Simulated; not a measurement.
Runs of the program on TiAl3. The structure is tetragonal, space group I4/mmm (No. 139). Conventional cell: a = 3.822 Å, b = 3.822 Å, c = 8.561 Å, α = 90.00°, β = 90.00°, γ = 90.00°. Ti (site symmetry 4/mmm) is surrounded by 12 Al at 2.70 to 2.87 Å. Al (site symmetry -4m2) has 8 Al at 2.70 to 2.87 Å and 4 Ti at 2.87 Å as nearest neighbours. Around Al (site symmetry 4/mmm) lie 4 Ti at 2.70 Å and 8 Al at 2.87 Å. The cell comes from a database or a generator and needn't be the stable form of this composition.

| level | pressure (GPa) |
| --- | --- |
| r2SCAN | 0.2 |
| LDA | -3.5 |
| PBEsol | -0.5 |
| PBE | (a) |

Alike in all rows: task band structure; potentials or basis all-electron LAPW, scalar-relativistic; no spin polarisation; cell as given; k mesh 10 × 10 × 10; cutoff (eV) 196; smearing fermi-dirac 0.05 eV; basis error allowed 0.002 eV/atom.

Estimate the missing entries.

(a) 2.1.

Time and hardware: 4 timed runs behind this (inputs of 4 atoms) took 18 to 20 s of wall time each, on 2 threads of Arm Neoverse V2. The hosts were shared, so the times are rough. The program was a development build.
